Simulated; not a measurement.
HgS:

```
Hg S
1.0
     0.00000    2.79076    2.79076
     2.79076    0.00000    2.79076
     2.79076    2.79076    0.00000
Hg S
1 1
Direct
  0.00000 0.00000 0.00000
  0.50000 0.50000 0.50000
```

Measurements of this composition are mostly on another form, of space group No. 152.

```yaml
Program: an electronic-structure code
Task: relaxation of cell and atoms
Functional: RPBE
Dispersion: D3(BJ)
Potentials_or_basis: built-in PAW
Cutoff: "420 eV (not typed: the program's choice for these potentials)"
k_mesh: 8 × 8 × 8
Occupations: fermi-dirac, width 0.05 eV
Spin: no spin polarisation
```

At the start: volume 21.74 Å³/atom.

Problem. Where does the relaxation end?

Solution. It ends after 6 steps and the volume is 17.95 Å³/atom (-17.4 %); space group Fm-3m (No. 225, to 0.05 Å).

Step by step:
| step | energy change (eV) | largest force (eV/Å) | volume (Å³) |
| --- | --- | --- | --- |
| 1 | 0.0000 | 0.0000 | 43.47 |
| 2 | -0.3746 | 0.0000 | 37.42 |
| 3 | -0.3908 | 0.0000 | 35.18 |
| 4 | -0.3962 | 0.0000 | 35.97 |
| 5 | -0.3962 | 0.0000 | 35.91 |
| 6 | -0.3943 | 0.0000 | 35.91 |

Final structure:
```xyz
2
Lattice="0.0000 2.6185 2.6185 2.6185 0.0000 2.6185 2.6185 2.6185 0.0000" Properties=species:S:1:pos:R:3 pbc="T T T"
Hg    0.0000    0.0000    0.0000
S     2.6185    2.6185    2.6185
```

Caveat: the volume moved by over 15 %; the plane-wave basis is chosen anew once the cell has moved, so the energies of steps on either side of that aren't comparable; pairwise dispersion overbinds metals, which lowers pressure and volume; the PAW data sets come from PBE, with cores solved anew for the run's functional, which leaves a small shift of forces and pressure.

Time and hardware: the RPBE+D3(BJ) cell relaxation behind this (2 atoms in its input) needed 6.5 s of wall time on 2 threads of Arm Neoverse N1, with a peak memory of 0.31 GiB. The command was `dft run input.yaml --threads 2 --pin off --max-ram 5632MiB --backend cpu --events-out ev --progress --plain --runs-dir out`. The host was shared, so the time is rough. The program was a development build.
